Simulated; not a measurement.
Input deck for the program, then the block of the output on the nuclei.

The start is an entry of the Crystallography Open Database (COD).

```yaml
crystal:
  lattice:
    - [17.045, 0.0, 0.0]
    - [0.0, 6.66, 0.0]
    - [0.0, 0.0, 6.473]
  atoms:
    - { symbol: K, position: [0.2908, 0.25, 0.4997] }
    - { symbol: K, position: [0.2092, 0.75, 0.9997] }
    - { symbol: K, position: [0.7908, 0.25, 0.0003] }
    - { symbol: K, position: [0.7092, 0.75, 0.5003] }
    - { symbol: P, position: [0.0991, 0.25, 0.2179] }
    - { symbol: P, position: [0.4009, 0.75, 0.7179] }
    - { symbol: P, position: [0.5991, 0.25, 0.2821] }
    - { symbol: P, position: [0.9009, 0.75, 0.7821] }
    - { symbol: Pb, position: [0.0203, 0.25, 0.7139] }
    - { symbol: Pb, position: [0.4797, 0.75, 0.2139] }
    - { symbol: Pb, position: [0.5203, 0.25, 0.7861] }
    - { symbol: Pb, position: [0.9797, 0.75, 0.2861] }
    - { symbol: S, position: [0.98, 0.25, 0.1535] }
    - { symbol: S, position: [0.52, 0.75, 0.6535] }
    - { symbol: S, position: [0.48, 0.25, 0.3465] }
    - { symbol: S, position: [0.02, 0.75, 0.8465] }
    - { symbol: S, position: [0.124, 0.0034, 0.3939] }
    - { symbol: S, position: [0.376, 0.9966, 0.8939] }
    - { symbol: S, position: [0.624, 0.4966, 0.1061] }
    - { symbol: S, position: [0.876, 0.5034, 0.6061] }
    - { symbol: S, position: [0.876, 0.9966, 0.6061] }
    - { symbol: S, position: [0.624, 0.0034, 0.1061] }
    - { symbol: S, position: [0.376, 0.5034, 0.8939] }
    - { symbol: S, position: [0.124, 0.4966, 0.3939] }
    - { symbol: S, position: [0.165, 0.25, 0.9565] }
    - { symbol: S, position: [0.335, 0.75, 0.4565] }
    - { symbol: S, position: [0.665, 0.25, 0.5435] }
    - { symbol: S, position: [0.835, 0.75, 0.0435] }
kpoints:
  mp_grid: { grid: [2, 4, 5] }
scf:
  occupations: { method: fermi_dirac, width: 0.02 }
hamiltonian:
  xc: pbe
  pseudopotentials: { kind: paw }
output:
  forces: true
  stress: true
  populations: true
  efg:
    quadrupole_moments_barn: { K: 0.0603, S: -0.0694 }
    contact_densities: true
relax:
  f_tol: 0.02
  max_steps: 60
```

```sh
dft run input.yaml --threads 4 --pin off --max-ram 8192MiB --backend cpu --events-out ev --progress --plain --runs-dir out
```

The run relaxes the ions first, and the block belongs to the relaxed positions.

Of the output, the block on the nuclei alone is shown; the set-up, the SCF iterations, energies, forces and stress are cut. One atom of each set with nearly equal values is shown.

```
--- PAW observables at the nuclei: V_zz in 10²¹ V/m², potentials from the cell's mean, atoms counted from 1 ---
  atom   1  K  V_zz =    +1.569251   η = 0.1890   by run symmetry: allowed   C_q = +2.2880 MHz
            electrostatic potential = -2064.899679 V   contact ρ = 34766.743667 e/Å³
  atom   5  P  V_zz =    +0.823744   η = 0.1793   by run symmetry: allowed
            electrostatic potential = -1489.195834 V   contact ρ = 16016.345782 e/Å³
  atom   9  Pb V_zz =   +16.254973   η = 0.4459   by run symmetry: allowed
            electrostatic potential = -17473.316872 V   contact ρ = 16532765.825584 e/Å³
  atom  13  S  V_zz =   +16.430197   η = 0.2391   by run symmetry: allowed   C_q = -27.5713 MHz
            electrostatic potential = -1631.819813 V   contact ρ = 19769.457060 e/Å³
  atom  17  S  V_zz =   +16.885106   η = 0.0614   by run symmetry: allowed   C_q = -28.3346 MHz
            electrostatic potential = -1631.946330 V   contact ρ = 19769.860542 e/Å³
  atom  25  S  V_zz =   +17.801787   η = 0.2966   by run symmetry: allowed   C_q = -29.8729 MHz
            electrostatic potential = -1631.981951 V   contact ρ = 19768.964004 e/Å³
```

The relaxation (5 steps) took 92 s of wall time (5.8 min of CPU time) and 3.1 GiB at its peak, on 4 threads of Intel Xeon 6975P-C (Granite Rapids) (x86_64; 90 cores open to the job, memory cap 8.0 GiB, no GPU), a shared host with a load of 0.6 a core.

Spin–orbit coupling is left out, which by the program's warning shifts gradients at and beside heavy atoms such as Pb by some per cent, and by up to a factor of two.
